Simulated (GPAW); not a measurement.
The system is NdN.

```xyz
2
Lattice="0.0000 2.5660 2.5660 2.5660 0.0000 2.5660 2.5660 2.5660 0.0000" Properties=species:S:1:pos:R:3 pbc="T T T"
Nd    2.5660    2.5660    2.5660
N     0.0000    0.0000    0.0000
```

| Property | Result |
| --- | --- |
| Program | GPAW 26.7.0 |
| Task | relaxation of cell and atoms |
| Functional | PBE |
| Dispersion | D3(BJ) |
| Potentials or basis | GPAW PAW data sets (gpaw-data 1.2.1) |
| Cutoff | 800 eV |
| Basis | pw |
| k mesh | 8 × 8 × 8 |
| Occupations | fermi-dirac, width 0.05 eV |
| Spin | collinear spin, ferromagnetic start |
| Starting moments | [3.0, 0.0] μB |

At the start: pressure -9.3 GPa; volume 16.90 Å³/atom.

**Question.** Where does the relaxation end?

**Answer.** Over 4 steps the energy falls by 39.5 meV/atom and the volume is 15.62 Å³/atom (-7.5 %); space group Fm-3m (No. 225, to 0.05 Å); moment 2.99 μB per cell.

Step by step:
| step | energy change (eV) | largest force (eV/Å) | pressure (GPa) | volume (Å³) |
| --- | --- | --- | --- | --- |
| 1 | 0.0000 | 0.0000 | -9.31 | 33.79 |
| 2 | -0.0359 | 0.0000 | -7.15 | 33.09 |
| 3 | -0.0783 | 0.0000 | 0.84 | 31.05 |
| 4 | -0.0789 | 0.0000 | -0.06 | 31.24 |

Final structure:
```
Nd N
1.0
     0.00000    2.49980    2.49980
     2.49980    0.00000    2.49980
     2.49980    2.49980    0.00000
Nd N
1 1
Direct
  0.50000 0.50000 0.50000
  0.00000 0.00000 0.00000
```

Caveat: one-centre terms of the f shell are cut off; the magnetic or orbital state may not be the lowest; each step starts from the last one's moments, so a moment once lost doesn't come back; the real-space grid changes only in steps as the cell moves; without U or exact exchange the f levels are misplaced, which can close gaps and shift moments and volumes; pairwise dispersion overbinds metals, which lowers pressure and volume.

Run time: the PBE+D3(BJ) cell relaxation behind this (2 atoms in its input) took 3.1 min on one thread of Arm Neoverse V2. The host was shared with other jobs, which can slow a run.
